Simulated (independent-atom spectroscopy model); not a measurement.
Line intensities are computed for a thin foil, without absorption or detector efficiency. Only a fixed set of main lines is modelled (Kα, Kβ; from Sc Lℓ, Lη, Lα, Lβ1-4,6,15, Lγ1-3; from Gd Mα and Mβ, which are rough), and Siegbahn partners within 80 eV are merged at their weighted mean. Lines under 0.5 % are left out. Conditions: 300 keV beam, spectrum up to 10 keV.

Q: Every element of the compound shows at least one peak. Which elements are present, and in what ratio?

```
energy (keV)  relative intensity
       0.183                19.4
       0.525               100.0
       0.615                 5.2
       0.628                 1.4
       0.705                48.6
       0.718                13.9
       0.792                 2.8
       6.400                69.6
       7.058                 9.4
```

In this model the signal per atom, relative to the largest, is 0.278 for the peak at 0.183, 0.479 for the peak at 0.525, 1.00 for the peak at 6.400.

A: FeBO₃. Assignments: 0.183 B Kα1,2, 0.525 O Kα1,2, 0.615 Fe Lℓ, 0.628 Fe Lη, 0.705 Fe Lα1,2, 0.718 Fe Lβ1, 0.792 Fe Lβ3,4, 6.400 Fe Kα1,2, 7.058 Fe Kβ1,3. Intensity over signal per atom gives B 19.4/0.278 ≈ 70, O 100.0/0.479 ≈ 210, Fe 69.6/1.00 ≈ 70, in the ratio 1 : 3 : 1.
